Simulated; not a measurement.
The cell is COD entry 1523433, as deposited and not checked against the literature; nothing was relaxed. The listed cell was then made from it by scaling, straining or moving an atom.

An input for LuHg: DFT, PBE, all-electron LAPW, scalar-relativistic.

```yaml
crystal:
  lattice:
    - [3.607, 0.0, 0.0]
    - [0.0, 3.607, 0.0]
    - [0.0, 0.0, 3.607]
  atoms:
    - { symbol: Lu, position: [0.5, 0.5, 0.5] }
    - { symbol: Hg, position: [0.0392073745, 0.0392073745, 0.0] }
kpoints:
  mp_grid: { grid: [11, 11, 11] }
scf:
  occupations: { method: fermi_dirac, width: 0.08 }
hamiltonian:
  xc: pbe
  pseudopotentials: { kind: all_electron, lapw: { basis_error: 0.001 } }
output:
  forces: true
  stress: true
  eigenvalues: true
```

The results part of the log:

```
SCF 1 converged in 12 iterations: F = -930073.739764 eV  dr2 = 3.58e-8
SCF converged after 12 iterations
Free energy (F): -930073.739764 eV
Harris-Foulkes:  -930073.739764 eV  (|F-HF|=7.30e-8)
Internal energy: -930073.712542 eV  (E = F + TS)
E sigma→0 (E₀):  -930073.726153 eV
Entropy (-TS):   -0.027223 eV (-13.611 meV/atom)
Fermi energy:    19.210906 eV
--- Per-component energies (eV) ---
  E_band       = -6192.522135
  E_kinetic    = 1050244.381304
  E_xc         = -18345.629862
  E_electrostatic = -1961972.463983  (all electrons and nuclei)
  E_smearing   = -0.027223  (= −TS)
  E_closure    = 0.000000  (closes the sum)
  E_atoms      = -930068.228053  (free atoms, spherical and without spin; not in F)
  Σ components = -930073.739764   (vs F -930073.739764, Δ=0.00e0)
  Basis errors (estimates in eV, not in F): energy 3.1e-4 per atom: plane waves 2.7e-4 (1.4e-4 summed), levels above the bands 3.0e-56, relativity 6.4e-8, radial functions 3.3e-5, core shells 1.1e-6; eigenvalues (radial functions only) 2.7e-6; not estimated: angular momenta, meshes, grids; target (lapw.basis_error) 1.0e-3; muffin-tin radii Lu 1.505 Å, Hg 1.457 Å
--- Forces (eV/Å), atoms counted from 1 ---
  atom   1  Lu     0.40653813     0.40653813     0.00000000
  atom   2  Hg    -0.40655555    -0.40655555     0.00000000
  max |Σ_I F_I| component: 1.74e-5 eV/Å
--- Stress (GPa, compression-positive) ---
        3.686628       0.863544       0.000000
        0.863544       3.686628       0.000000
        0.000000       0.000000       4.000054
  P = ⅓ Tr σ = 3.7911 GPa (37.911 kbar)
--- Band table (eV; the first three rows and the last of 216) ---
  k-point 0: bands = ["-326.7619", "-326.7596", "-326.7587", "-326.7432", "-326.7422", "-168.3287", "-168.3271", "-168.3223", "-168.3218", "-168.3214", "-96.4528", "-74.4634", "-74.4533", "-74.4512", "-74.4492", "-74.4421", "-74.4418", "-74.4409", "-44.8600", "-44.8578", "-44.8478", "-37.6066", "-8.2193", "-8.2189", "-8.2095", "10.4133", "11.1432", "11.1636", "11.7976", "11.8388", "11.8424", "13.6492", "13.6518", "13.6528", "13.6537", "13.6554", "13.6559", "13.6779", "19.5800", "19.6712", "23.4991", "23.5064", "23.6321", "23.9334", "23.9388", "23.9726", "26.4207", "32.1451"]
  k-point 1: bands = ["-326.7619", "-326.7596", "-326.7587", "-326.7432", "-326.7422", "-168.3287", "-168.3271", "-168.3223", "-168.3218", "-168.3214", "-96.4528", "-74.4634", "-74.4533", "-74.4512", "-74.4492", "-74.4421", "-74.4418", "-74.4409", "-44.8600", "-44.8581", "-44.8477", "-37.6061", "-8.2344", "-8.2179", "-8.2084", "10.5402", "11.1738", "11.1902", "11.7835", "11.8269", "11.8420", "13.6504", "13.6508", "13.6513", "13.6532", "13.6592", "13.6618", "13.6822", "19.5636", "19.5838", "22.7284", "22.8201", "23.0936", "23.6076", "24.8460", "24.9258", "27.2218", "31.4201"]
  k-point 2: bands = ["-326.7619", "-326.7596", "-326.7587", "-326.7432", "-326.7422", "-168.3287", "-168.3271", "-168.3223", "-168.3218", "-168.3214", "-96.4528", "-74.4634", "-74.4533", "-74.4512", "-74.4492", "-74.4421", "-74.4418", "-74.4409", "-44.8599", "-44.8589", "-44.8477", "-37.6049", "-8.2747", "-8.2152", "-8.2056", "10.8892", "11.2016", "11.3453", "11.7496", "11.7858", "11.8473", "13.6423", "13.6541", "13.6555", "13.6567", "13.6683", "13.6730", "13.6920", "19.0507", "19.5213", "21.9165", "22.0028", "22.4598", "23.5635", "25.9698", "26.1049", "28.3828", "30.5109"]
  k-point 215: bands = ["-326.7619", "-326.7596", "-326.7587", "-326.7432", "-326.7422", "-168.3287", "-168.3271", "-168.3223", "-168.3218", "-168.3214", "-96.4527", "-74.4634", "-74.4533", "-74.4512", "-74.4492", "-74.4421", "-74.4418", "-74.4409", "-44.8630", "-44.8608", "-44.8508", "-37.5909", "-8.3583", "-8.3574", "-8.3477", "11.3958", "11.4116", "11.4236", "12.2578", "12.2630", "13.5793", "13.6448", "13.6462", "13.6466", "13.6740", "13.6751", "13.6754", "16.3137", "17.2336", "17.2718", "18.6657", "23.6455", "23.7830", "23.8488", "25.3980", "25.4796", "26.0885", "29.2646"]
```

The run behind this (2 atoms in its input) took 3.8 min of wall time on one thread (processor not recorded). The program was a development build.
